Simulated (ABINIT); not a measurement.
The system is Ta2N.

```
Ta N
1.0
     3.11286    0.00000    0.00000
    -1.55643    2.69582    0.00000
     0.00000    0.00000    4.86984
Ta N
2 1
Direct
  0.33333 0.66667 0.25471
  0.66667 0.33333 0.74529
  0.00000 0.00000 0.00000
```

The cell comes from a database or a generator and needn't be the stable form of this composition.

```yaml
Program: ABINIT 10.8.3 (patched build)
Task: single point
Functional: PBE
Potentials_or_basis: JTH PAW PBE v2.0
Cutoff: 707 eV
k_mesh: 10 × 10 × 6
Occupations: fermi-dirac, width 0.05 eV
Spin: no spin polarisation
```

On this cell: pressure -1.4 GPa; largest force 0.009 eV/Å; band gap on the k mesh none (metal or under the smearing width).

The same run follows on a disturbed copy (atoms moved at random, drawn with an rms of 0.05 Å):

```xyz
3
Lattice="3.1129 0.0000 0.0000 -1.5564 2.6958 0.0000 0.0000 0.0000 4.8698" Properties=species:S:1:pos:R:3 pbc="T T T"
Ta   -0.0066    1.7615    1.2238
Ta    1.6174    0.9226    3.6193
N    -0.0143    0.0159    0.0193
```

What does the disturbed cell give?

The energy (extrapolated to zero smearing) moves by +10.4 meV/atom; pressure -0.7 GPa; largest force 0.785 eV/Å; band gap on the k mesh none (metal or under the smearing width).

Forces on the atoms (eV/Å):
```
Ta  -0.054  0.378  0.339
Ta  -0.445  0.007  0.128
N    0.499 -0.385 -0.467
```

Stress tensor (GPa, compression positive):
```
-1.08  0.09  1.01
 0.09 -0.84  1.19
 1.01  1.19 -0.18
```

Run times: of two timed runs behind this (PBE single point; inputs of 3 atoms), the shorter took 2.5 min of wall time and the longer 9.5 min, on one thread of Arm Neoverse V1. Launch command: `abinit run.abi > log 2>&1`. The hosts were shared, so the times are rough.
